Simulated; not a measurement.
# NbIr: what the smearing changes

One table from this session's results is given with a row withheld; the runs are named, their logs left out.

Method: DFT, PBEsol, all-electron LAPW, scalar-relativistic.

1 further run of the same task is left out (it didn't finish).

### The structure to begin with

Symmetry: P4/mmm, No. 123, tetragonal system. Conventional cell: a = 2.878 Å, b = 2.878 Å, c = 3.874 Å, α = 90.00°, β = 90.00°, γ = 90.00°. Nb (site symmetry 4/mmm) is surrounded by 8 Ir at 2.81 Å and 4 Nb at 2.88 Å. Around Ir (site symmetry 4/mmm) lie 8 Nb at 2.81 Å and 4 Ir at 2.88 Å.

Structure file:

```cif
data_structure
_symmetry_space_group_name_H-M 'P4/mmm'
_symmetry_Int_Tables_number 123
_cell_length_a 2.8782
_cell_length_b 2.8782
_cell_length_c 3.8742
_cell_angle_alpha 90.000
_cell_angle_beta 90.000
_cell_angle_gamma 90.000
_cell_volume 32.09
loop_
_atom_site_label
_atom_site_type_symbol
_atom_site_symmetry_multiplicity
_atom_site_Wyckoff_symbol
_atom_site_fract_x
_atom_site_fract_y
_atom_site_fract_z
_atom_site_occupancy
Nb1 Nb 1 d 0.50000 0.50000 0.50000 1
Ir1 Ir 1 a 0.00000 0.00000 0.00000 1
```

The file gives the conventional cell by its symmetry; the runs use the cell typed in the input.

Structure from a Materials Project entry, not relaxed further.

Atoms are numbered in the order of the input: Nb1, Ir2.

Set-up of the first run:

The input, input.yaml:

```yaml
crystal:
  lattice:
    - [2.878226032, 0.0, 0.0]
    - [0.0, 2.878226032, 0.0]
    - [0.0, 0.0, 3.87415123]
  atoms:
    - { symbol: Nb, position: [0.5, 0.5, 0.5] }
    - { symbol: Ir, position: [0.0, 0.0, 0.0] }
kpoints:
  mp_grid: { grid: [14, 14, 11] }
scf:
  occupations: { method: cold, width: 0.15 }
hamiltonian:
  xc: pbesol
  pseudopotentials: { kind: all_electron, lapw: { basis_error: 0.00025 } }
output:
  forces: true
  stress: true
  eigenvalues: true
```

Launch:

```console
$ dft run input.yaml --threads 1 --pin off --max-ram 2048MiB --backend cpu --events-out ev --progress --plain --runs-dir out
```

Steps of the session up to this table: With cold smearing of 0.15 eV; With Fermi–Dirac smearing of 0.15 eV; With Fermi–Dirac smearing of 0.28 eV; With Gaussian smearing of 0.2 eV; With tetrahedron filling.

One of the session's tables, all rows but one given; the rest of the session is left out.

| smearing | energy from the first row (meV/atom) |
| --- | --- |
| cold smearing of 0.15 eV | 0.00 |
| Fermi–Dirac smearing of 0.15 eV | 0.63 |
| Fermi–Dirac smearing of 0.28 eV | 0.22 |
| Gaussian smearing of 0.2 eV | 0.29 |
| tetrahedron filling | ? |

**Question.** Estimate the row for tetrahedron filling.

The run gave: energy from the first row (meV/atom): 0.26. In the column «energy from the first row (meV/atom)» it lies between Fermi–Dirac smearing of 0.28 eV (0.22) and Gaussian smearing of 0.2 eV (0.29).

Energies are those extrapolated to zero smearing.

Caveats from the session: Spin-orbit coupling is left out, though the cell holds Ir; in elements this heavy it can shift bands and gaps by tenths of an eV. Warnings in the runs' records: band table not solved further, tetrahedron derivatives may miss energy slope.

Cost: 5 timed runs behind this (inputs of 2 atoms) took 2.1 to 2.2 min of wall time each (median 2.1 min), on one thread of Arm Neoverse V1. The hosts were shared, so the times are rough. The program was a development build.
